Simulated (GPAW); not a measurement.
# NbRu (P4/mmm) in GPAW: notebook

The runs below take NbRu through relaxation of cell and atoms, with PBEsol.

Program: GPAW 26.7.0. These are calculated values, not measurements. Logs are shortened: lines on timing, memory, paths and dates and some standing lists are left out, and cuts for length are marked. The log counts tension as positive stress, the text compression.

## Step 1: The crystal as given

The structure is tetragonal, space group P4/mmm (No. 123). The conventional cell has a = 3.000 Å, b = 3.000 Å, c = 3.380 Å, α = 90.00°, β = 90.00°, γ = 90.00°. Ru (site symmetry 4/mmm) has 8 Nb at 2.71 Å and 4 Ru at 3.00 Å as nearest neighbours. Nb (site symmetry 4/mmm) has 8 Ru at 2.71 Å and 4 Nb at 3.00 Å as nearest neighbours.

## Step 2: Relaxation of cell and atoms, PBEsol, target pressure 20 GPa, at which the enthalpy is minimised

run.py reads:

```python
from ase import Atoms
from ase.filters import FrechetCellFilter
from ase.io import write
from ase.optimize import BFGS
from ase.units import GPa
from gpaw import GPAW, PW, setup_paths

setup_paths.insert(0, '.')

atoms = Atoms(['Ru', 'Nb'],
              cell=[[3.0, 0.0, 0.0],
                    [0.0, 3.0, 0.0],
                    [0.0, 0.0, 3.38]],
              scaled_positions=[[0.5, 0.5, 0.5],
                                [0.0, 0.0, 0.0]],
              pbc=True)

calc = GPAW(mode=PW(600),
            xc='PBEsol',
            kpts={'size': (8, 8, 7), 'gamma': True},
            occupations={'name': 'fermi-dirac', 'width': 0.05},
            nbands=28,
            convergence={'density': 1e-05, 'forces': 0.0001},
            maxiter=150,
            txt='gpaw.txt')
atoms.calc = calc
opt = BFGS(FrechetCellFilter(atoms, scalar_pressure=20 * GPa), trajectory='relax.traj', logfile='-')
done = opt.run(fmax=0.02, steps=60)
calc.write('gs.gpw')
write('result.traj', atoms)
print('Converged:', done)
print('Cell:', atoms.cell.cellpar().round(4))
print('Volume:', round(atoms.get_volume(), 4))
print(atoms.get_scaled_positions().round(5))
```

Potentials or basis: PAW data sets generated in the run's folder for this functional, pw.

Started as:

```sh
$ gpaw-setup -f PBEsol Nb Ru
$ OMP_NUM_THREADS=1 python run.py
```

gpaw.txt:

```text
__  _  _
 | _ |_)|_||  |
 |__||  | ||/\| - 26.7.0

Input parameters:
  mode=PW(ecut=600.0),
  convergence={'density': 1e-05, 'forces': 0.0001},
  kpts=MonkhorstPack(size=(8, 8, 7), gamma=True),
  maxiter=150,
  nbands=28,
  occupations=Occupations(name='fermi-dirac', width=0.05),
  xc=XC(name='PBEsol')

Diagonalizing LCAO Hamiltonian
Converting LCAO to pw mode
   .------.
  /|      |
 * |      |
 | | Ru   |
 | .------.
 |/      /
 Nb-----*

Atoms  # Å, Bohr magnetons
|   | symbol |        x |        y |        z |    initial magnetic moments |
|---|--------|----------|----------|----------|-----------------------------|
| 0 |     Ru | 1.500000 | 1.500000 | 1.690000 | ( 0.0000,  0.0000,  0.0000) |
| 1 |     Nb | 0.000000 | 0.000000 | 0.000000 | ( 0.0000,  0.0000,  0.0000) |

Unit cell  # Å
| periodic |        x |        y |        z |  lengths |    angles |
|----------|----------|----------|----------|----------|-----------|
|      yes | 3.000000 | 0.000000 | 0.000000 | 3.000000 | 90.000000 |
|      yes | 0.000000 | 3.000000 | 0.000000 | 3.000000 | 90.000000 |
|      yes | 0.000000 | 0.000000 | 3.380000 | 3.380000 | 90.000000 |

Number of symmetries: 16
Symmetry operations  # r_c * U_cc + t_c -> r_c
|    | kind |            matrix            |
|----|------|------------------------------|
|  0 |  E   |  1, 0, 0,  0, 1, 0,  0, 0, 1 |
|  1 |  σ   |  1, 0, 0,  0, 1, 0,  0, 0,-1 |
|  2 |  σ   |  1, 0, 0,  0,-1, 0,  0, 0, 1 |
|  3 |  C2  |  1, 0, 0,  0,-1, 0,  0, 0,-1 |
|  4 |  σ   |  0, 1, 0,  1, 0, 0,  0, 0, 1 |
|  5 |  C2  |  0, 1, 0,  1, 0, 0,  0, 0,-1 |
|  6 |  C4  |  0, 1, 0, -1, 0, 0,  0, 0, 1 |
|  7 |  S4  |  0, 1, 0, -1, 0, 0,  0, 0,-1 |
|  8 |  C4  |  0,-1, 0,  1, 0, 0,  0, 0, 1 |
[... 203 lines left out ...]
Stress tensor  # eV/Ang^3
|         x |         y |         z |
|-----------|-----------|-----------|
| -0.018982 |  0.000000 |  0.000000 |
|  0.000000 | -0.018982 |  0.000000 |
|  0.000000 |  0.000000 | -0.024369 |

Forces  # eV/Ang
|        x |        y |       z |
|----------|----------|---------|
| -0.00000 | -0.00000 | 0.00000 |  # Ru   0
|  0.00000 |  0.00000 | 0.00000 |  # Nb   1

Interpolating wave functions to new cell
   .------.
  /|      |
 * |      |
 | | Ru   |
 | .------.
 |/      /
 Nb-----*

Atoms  # Å, Bohr magnetons
|   | symbol |        x |        y |        z |    initial magnetic moments |
|---|--------|----------|----------|----------|-----------------------------|
| 0 |     Ru | 1.482849 | 1.482849 | 1.671655 | ( 0.0000,  0.0000,  0.0000) |
| 1 |     Nb | 0.000000 | 0.000000 | 0.000000 | ( 0.0000,  0.0000,  0.0000) |

Unit cell  # Å
| periodic |        x |        y |        z |  lengths |    angles |
|----------|----------|----------|----------|----------|-----------|
|      yes | 2.965699 | 0.000000 | 0.000000 | 2.965699 | 90.000000 |
|      yes | 0.000000 | 2.965699 | 0.000000 | 2.965699 | 90.000000 |
|      yes | 0.000000 | 0.000000 | 3.343310 | 3.343310 | 90.000000 |

Number of symmetries: 16
Symmetry operations  # r_c * U_cc + t_c -> r_c
|    | kind |            matrix            |
|----|------|------------------------------|
|  0 |  E   |  1, 0, 0,  0, 1, 0,  0, 0, 1 |
|  1 |  σ   |  1, 0, 0,  0, 1, 0,  0, 0,-1 |
|  2 |  σ   |  1, 0, 0,  0,-1, 0,  0, 0, 1 |
|  3 |  C2  |  1, 0, 0,  0,-1, 0,  0, 0,-1 |
|  4 |  σ   |  0, 1, 0,  1, 0, 0,  0, 0, 1 |
|  5 |  C2  |  0, 1, 0,  1, 0, 0,  0, 0,-1 |
|  6 |  C4  |  0, 1, 0, -1, 0, 0,  0, 0, 1 |
|  7 |  S4  |  0, 1, 0, -1, 0, 0,  0, 0,-1 |
|  8 |  C4  |  0,-1, 0,  1, 0, 0,  0, 0, 1 |
[... 202 lines left out ...]
Stress tensor  # eV/Ang^3
|         x |         y |         z |
|-----------|-----------|-----------|
| -0.079522 |  0.000000 |  0.000000 |
|  0.000000 | -0.079522 |  0.000000 |
|  0.000000 |  0.000000 | -0.085633 |

Forces  # eV/Ang
|       x |       y |       z |
|---------|---------|---------|
| 0.00000 | 0.00000 | 0.00000 |  # Ru   0
| 0.00000 | 0.00000 | 0.00000 |  # Nb   1

Interpolating wave functions to new cell

           Ru

       Nb

Atoms  # Å, Bohr magnetons
|   | symbol |         x |        y |        z |    initial magnetic moments |
|---|--------|-----------|----------|----------|-----------------------------|
| 0 |     Ru |  1.471075 | 1.471075 | 1.660165 | ( 0.0000,  0.0000,  0.0000) |
| 1 |     Nb | -0.000000 | 0.000000 | 0.000000 | ( 0.0000,  0.0000,  0.0000) |

Unit cell  # Å
| periodic |         x |         y |        z |  lengths |    angles |
|----------|-----------|-----------|----------|----------|-----------|
|      yes |  2.942151 | -0.000000 | 0.000000 | 2.942151 | 90.000000 |
|      yes |  0.000000 |  2.942151 | 0.000000 | 2.942151 | 90.000000 |
|      yes | -0.000000 |  0.000000 | 3.320330 | 3.320330 | 90.000000 |

Number of symmetries: 16
Symmetry operations  # r_c * U_cc + t_c -> r_c
|    | kind |            matrix            |
|----|------|------------------------------|
|  0 |  E   |  1, 0, 0,  0, 1, 0,  0, 0, 1 |
|  1 |  σ   |  1, 0, 0,  0, 1, 0,  0, 0,-1 |
|  2 |  σ   |  1, 0, 0,  0,-1, 0,  0, 0, 1 |
|  3 |  C2  |  1, 0, 0,  0,-1, 0,  0, 0,-1 |
|  4 |  σ   |  0, 1, 0,  1, 0, 0,  0, 0, 1 |
|  5 |  C2  |  0, 1, 0,  1, 0, 0,  0, 0,-1 |
|  6 |  C4  |  0, 1, 0, -1, 0, 0,  0, 0, 1 |
|  7 |  S4  |  0, 1, 0, -1, 0, 0,  0, 0,-1 |
|  8 |  C4  |  0,-1, 0,  1, 0, 0,  0, 0, 1 |
[... 142 lines left out ...]
SCF iterations
|iter     | |      energy | eigst |  dens |force |
|---------|-|-------------|-------|-------|------|
|iter:   1| |  -21.759347 | -1.53 |       |      |
|iter:   2| |  -21.745484 | -4.17 | -1.84 |      |
|iter:   3| |  -21.724110 | -3.71 | -1.93 |      |
|iter:   4| |  -21.720346 | -3.91 | -2.29 |      |
|iter:   5| |  -21.721119c| -5.40 | -2.95 |      |
|iter:   6| |  -21.721664c| -5.49 | -3.10 |      |
|iter:   7| |  -21.721660c| -7.59c| -3.95 |      |
|iter:   8| |  -21.721658c| -8.33c| -4.27 |      |
|iter:   9| |  -21.721657c| -8.30c| -4.85 |      |
|iter:  10| |  -21.721657c| -8.97c| -5.34c|      |
|iter:  11| |  -21.721657c|-10.00c| -6.15c|-25.05c|

Converged in 11 steps
Energy contributions relative to reference atoms: (reference = -227030.650744)

Energy contributions:
  Kinetic:          10.675584
  Coulomb:         -15.827199
  Zero:             -0.358789
  External:          0.000000
  Xc:              -16.204286
  Entropy:          -0.013934
  Spinorbit:         0.000000
  ----------------------------
  Free energy:     -21.728624
  Extrapolated:    -21.721657
[... 31 lines left out ...]
Stress tensor  # eV/Ang^3
|         x |         y |         z |
|-----------|-----------|-----------|
| -0.125583 |  0.000000 |  0.000000 |
|  0.000000 | -0.125583 |  0.000000 |
|  0.000000 |  0.000000 | -0.131259 |

Forces  # eV/Ang
|       x |       y |       z |
|---------|---------|---------|
| 0.00000 | 0.00000 | 0.00000 |  # Ru   0
| 0.00000 | 0.00000 | 0.00000 |  # Nb   1

Interpolating wave functions to new cell

           Ru

       Nb

Atoms  # Å, Bohr magnetons
|   | symbol |         x |        y |        z |    initial magnetic moments |
|---|--------|-----------|----------|----------|-----------------------------|
| 0 |     Ru |  1.471406 | 1.471406 | 1.661420 | ( 0.0000,  0.0000,  0.0000) |
| 1 |     Nb | -0.000000 | 0.000000 | 0.000000 | ( 0.0000,  0.0000,  0.0000) |

Unit cell  # Å
| periodic |         x |         y |        z |  lengths |    angles |
|----------|-----------|-----------|----------|----------|-----------|
|      yes |  2.942812 |  0.000000 | 0.000000 | 2.942812 | 90.000000 |
|      yes |  0.000000 |  2.942812 | 0.000000 | 2.942812 | 90.000000 |
|      yes | -0.000000 | -0.000000 | 3.322840 | 3.322840 | 90.000000 |

Number of symmetries: 16
Symmetry operations  # r_c * U_cc + t_c -> r_c
|    | kind |            matrix            |
|----|------|------------------------------|
|  0 |  E   |  1, 0, 0,  0, 1, 0,  0, 0, 1 |
|  1 |  σ   |  1, 0, 0,  0, 1, 0,  0, 0,-1 |
|  2 |  σ   |  1, 0, 0,  0,-1, 0,  0, 0, 1 |
|  3 |  C2  |  1, 0, 0,  0,-1, 0,  0, 0,-1 |
|  4 |  σ   |  0, 1, 0,  1, 0, 0,  0, 0, 1 |
|  5 |  C2  |  0, 1, 0,  1, 0, 0,  0, 0,-1 |
|  6 |  C4  |  0, 1, 0, -1, 0, 0,  0, 0, 1 |
|  7 |  S4  |  0, 1, 0, -1, 0, 0,  0, 0,-1 |
|  8 |  C4  |  0,-1, 0,  1, 0, 0,  0, 0, 1 |
[... 199 lines left out ...]
Stress tensor  # eV/Ang^3
|         x |         y |         z |
|-----------|-----------|-----------|
| -0.123298 |  0.000000 |  0.000000 |
|  0.000000 | -0.123298 |  0.000000 |
|  0.000000 |  0.000000 | -0.128206 |

Forces  # eV/Ang
|        x |        y |       z |
|----------|----------|---------|
| -0.00000 | -0.00000 | 0.00000 |  # Ru   0
|  0.00000 |  0.00000 | 0.00000 |  # Nb   1

Interpolating wave functions to new cell

           Ru
[... 228 lines left out ...]
Stress tensor  # eV/Ang^3
|         x |         y |         z |
|-----------|-----------|-----------|
| -0.122630 |  0.000000 |  0.000000 |
|  0.000000 | -0.122630 |  0.000000 |
|  0.000000 |  0.000000 | -0.126143 |

Forces  # eV/Ang
|        x |       y |       z |
|----------|---------|---------|
| -0.00000 | 0.00000 | 0.00000 |  # Ru   0
|  0.00000 | 0.00000 | 0.00000 |  # Nb   1

Interpolating wave functions to new cell

           Ru
[... 229 lines left out ...]
Stress tensor  # eV/Ang^3
|         x |         y |         z |
|-----------|-----------|-----------|
| -0.123230 |  0.000000 |  0.000000 |
|  0.000000 | -0.123230 | -0.000000 |
|  0.000000 | -0.000000 | -0.124265 |

Forces  # eV/Ang
|       x |        y |       z |
|---------|----------|---------|
| 0.00000 |  0.00000 | 0.00000 |  # Ru   0
| 0.00000 | -0.00000 | 0.00000 |  # Nb   1

Interpolating wave functions to new cell

           Ru
[... 228 lines left out ...]
Stress tensor  # eV/Ang^3
|         x |         y |         z |
|-----------|-----------|-----------|
| -0.124325 |  0.000000 |  0.000000 |
|  0.000000 | -0.124325 | -0.000000 |
|  0.000000 | -0.000000 | -0.124384 |

Forces  # eV/Ang
|        x |       y |       z |
|----------|---------|---------|
| -0.00000 | 0.00000 | 0.00000 |  # Ru   0
|  0.00000 | 0.00000 | 0.00000 |  # Nb   1

# Writing to gs.gpw (mode='')
```

It took 3.4 min on 1 thread of Arm Neoverse V1, shared host; peak memory 0.3 GiB.

What came out:

| Item | Value |
| --- | --- |
| Free energy | -21.7341 eV |
| Relaxed volume | 14.39 Å³/atom |
| Relaxed cell | a = 2.939 Å, b = 2.939 Å, c = 3.331 Å, α = 90.00°, β = 90.00°, γ = 90.00° |
| Space group after relaxing (to 0.05 Å) | P4/mmm (No. 123) |
| Energy change on relaxing (the enthalpy is what falls) | +57.6 meV/atom |
| Ionic steps | 7 |
| Pressure after relaxing | 19.9 GPa |
| Band gap on the k mesh | none (metal or under the smearing width) |

The path:
```tsv
step	energy change (eV)	largest force (eV/Å)	pressure (GPa)	volume (Å³)
1	0.0000	0.0000	3.33	30.42
2	0.0514	0.0000	13.07	29.41
3	0.1207	0.0000	20.42	28.74
4	0.1162	0.0000	20.02	28.78
5	0.1143	0.0000	19.84	28.79
6	0.1139	0.0000	19.80	28.79
7	0.1153	0.0000	19.92	28.78
```

Final structure:
```
CELL_PARAMETERS angstrom
2.93933 0.00000 0.00000
0.00000 2.93933 0.00000
0.00000 0.00000 3.33146
ATOMIC_POSITIONS crystal
Ru 0.50000 0.50000 0.50000
Nb 0.00000 0.00000 0.00000
```

Caveat: the real-space grid changes only in steps as the cell moves.

## Step 3: Relaxation of cell and atoms, PBEsol, target pressure 30 GPa, at which the enthalpy is minimised

run.py, as its differences from that of step 2:

```diff
@@ -26,3 +26,3 @@
 atoms.calc = calc
-opt = BFGS(FrechetCellFilter(atoms, scalar_pressure=20 * GPa), trajectory='relax.traj', logfile='-')
+opt = BFGS(FrechetCellFilter(atoms, scalar_pressure=30 * GPa), trajectory='relax.traj', logfile='-')
 done = opt.run(fmax=0.02, steps=60)
```

Potentials or basis: PAW data sets generated in the run's folder for this functional, pw.

Started as:

```sh
$ gpaw-setup -f PBEsol Nb Ru
$ OMP_NUM_THREADS=1 python run.py
```

gpaw.txt:

```text
__  _  _
 | _ |_)|_||  |
 |__||  | ||/\| - 26.7.0

Input parameters:
  mode=PW(ecut=600.0),
  convergence={'density': 1e-05, 'forces': 0.0001},
  kpts=MonkhorstPack(size=(8, 8, 7), gamma=True),
  maxiter=150,
  nbands=28,
  occupations=Occupations(name='fermi-dirac', width=0.05),
  xc=XC(name='PBEsol')

Diagonalizing LCAO Hamiltonian
Converting LCAO to pw mode
   .------.
  /|      |
 * |      |
 | | Ru   |
 | .------.
 |/      /
 Nb-----*

Atoms  # Å, Bohr magnetons
|   | symbol |        x |        y |        z |    initial magnetic moments |
|---|--------|----------|----------|----------|-----------------------------|
| 0 |     Ru | 1.500000 | 1.500000 | 1.690000 | ( 0.0000,  0.0000,  0.0000) |
| 1 |     Nb | 0.000000 | 0.000000 | 0.000000 | ( 0.0000,  0.0000,  0.0000) |

Unit cell  # Å
| periodic |        x |        y |        z |  lengths |    angles |
|----------|----------|----------|----------|----------|-----------|
|      yes | 3.000000 | 0.000000 | 0.000000 | 3.000000 | 90.000000 |
|      yes | 0.000000 | 3.000000 | 0.000000 | 3.000000 | 90.000000 |
|      yes | 0.000000 | 0.000000 | 3.380000 | 3.380000 | 90.000000 |

Number of symmetries: 16
Symmetry operations  # r_c * U_cc + t_c -> r_c
|    | kind |            matrix            |
|----|------|------------------------------|
|  0 |  E   |  1, 0, 0,  0, 1, 0,  0, 0, 1 |
|  1 |  σ   |  1, 0, 0,  0, 1, 0,  0, 0,-1 |
|  2 |  σ   |  1, 0, 0,  0,-1, 0,  0, 0, 1 |
|  3 |  C2  |  1, 0, 0,  0,-1, 0,  0, 0,-1 |
|  4 |  σ   |  0, 1, 0,  1, 0, 0,  0, 0, 1 |
|  5 |  C2  |  0, 1, 0,  1, 0, 0,  0, 0,-1 |
|  6 |  C4  |  0, 1, 0, -1, 0, 0,  0, 0, 1 |
|  7 |  S4  |  0, 1, 0, -1, 0, 0,  0, 0,-1 |
|  8 |  C4  |  0,-1, 0,  1, 0, 0,  0, 0, 1 |
[... 203 lines left out ...]
Stress tensor  # eV/Ang^3
[... 500 lines left out ...]
| -0.190482 |  0.000000 |  0.000000 |
|  0.000000 | -0.190482 |  0.000000 |
|  0.000000 |  0.000000 | -0.197802 |

Forces  # eV/Ang
|       x |       y |       z |
|---------|---------|---------|
| 0.00000 | 0.00000 | 0.00000 |  # Ru   0
| 0.00000 | 0.00000 | 0.00000 |  # Nb   1

Interpolating wave functions to new cell

           Ru
[... 228 lines left out ...]
Stress tensor  # eV/Ang^3
|         x |         y |         z |
|-----------|-----------|-----------|
| -0.185142 |  0.000000 |  0.000000 |
|  0.000000 | -0.185142 |  0.000000 |
|  0.000000 |  0.000000 | -0.191461 |

Forces  # eV/Ang
|       x |        y |       z |
|---------|----------|---------|
| 0.00000 | -0.00000 | 0.00000 |  # Ru   0
| 0.00000 |  0.00000 | 0.00000 |  # Nb   1

Interpolating wave functions to new cell

           Ru
[... 228 lines left out ...]
Stress tensor  # eV/Ang^3
|         x |         y |         z |
|-----------|-----------|-----------|
| -0.184594 |  0.000000 |  0.000000 |
|  0.000000 | -0.184594 | -0.000000 |
|  0.000000 | -0.000000 | -0.189778 |

Forces  # eV/Ang
|       x |       y |       z |
|---------|---------|---------|
| 0.00000 | 0.00000 | 0.00000 |  # Ru   0
| 0.00000 | 0.00000 | 0.00000 |  # Nb   1

Interpolating wave functions to new cell

           Ru
[... 229 lines left out ...]
Stress tensor  # eV/Ang^3
|         x |         y |         z |
|-----------|-----------|-----------|
| -0.185388 |  0.000000 |  0.000000 |
|  0.000000 | -0.185388 | -0.000000 |
|  0.000000 | -0.000000 | -0.186504 |

Forces  # eV/Ang
|       x |        y |       z |
|---------|----------|---------|
| 0.00000 | -0.00000 | 0.00000 |  # Ru   0
| 0.00000 | -0.00000 | 0.00000 |  # Nb   1

Interpolating wave functions to new cell

           Ru
[... 228 lines left out ...]
Stress tensor  # eV/Ang^3
|         x |         y |         z |
|-----------|-----------|-----------|
| -0.186684 | -0.000000 |  0.000000 |
| -0.000000 | -0.186684 | -0.000000 |
|  0.000000 | -0.000000 | -0.186759 |

Forces  # eV/Ang
|        x |       y |       z |
|----------|---------|---------|
| -0.00000 | 0.00000 | 0.00000 |  # Ru   0
| -0.00000 | 0.00000 | 0.00000 |  # Nb   1

# Writing to gs.gpw (mode='')
```

Wall time 3.4 min (1 thread of Arm Neoverse V1, shared host); peak memory 0.3 GiB.

What came out:

* Free energy: -21.6090 eV
* Relaxed volume: 13.99 Å³/atom
* Relaxed cell: a = 2.910 Å, b = 2.910 Å, c = 3.304 Å, α = 90.00°, β = 90.00°, γ = 90.00°
* Space group after relaxing (to 0.05 Å): P4/mmm (No. 123)
* Energy change on relaxing (the enthalpy is what falls): +119.9 meV/atom
* Ionic steps: 7
* Pressure after relaxing: 29.9 GPa
* Band gap on the k mesh: none (metal or under the smearing width)

Step by step:
```
step  energy change (eV)  largest force (eV/Å)  pressure (GPa)  volume (Å³)
   1              0.0000                0.0000            3.33        30.42
   2              0.1118                0.0000           19.59        28.81
   3              0.2537                0.0000           30.91        27.91
   4              0.2408                0.0000           30.00        27.98
   5              0.2387                0.0000           29.85        27.99
   6              0.2377                0.0000           29.76        27.99
   7              0.2399                0.0000           29.91        27.98
```

Final structure:
```
CELL_PARAMETERS angstrom
2.91026 0.00000 0.00000
0.00000 2.91026 0.00000
0.00000 0.00000 3.30366
ATOMIC_POSITIONS crystal
Ru 0.50000 0.50000 0.50000
Nb 0.00000 0.00000 0.00000
```

Levels at points of the mesh, in eV from the Fermi level:
```csv
k point,band 12,band 13,band 14,band 15,band 16,band 17
"(0.00, 0.00, 0.00)",-2.58,-2.58,-1.38,0.19,1.96,4.33
"(0.50, 0.00, 0.00)",-2.70,-2.49,-1.97,-1.16,-1.09,0.27
"(0.50, 0.50, 0.00)",-5.19,0.71,1.61,2.60,2.60,3.30
```

Caveat: the real-space grid changes only in steps as the cell moves.
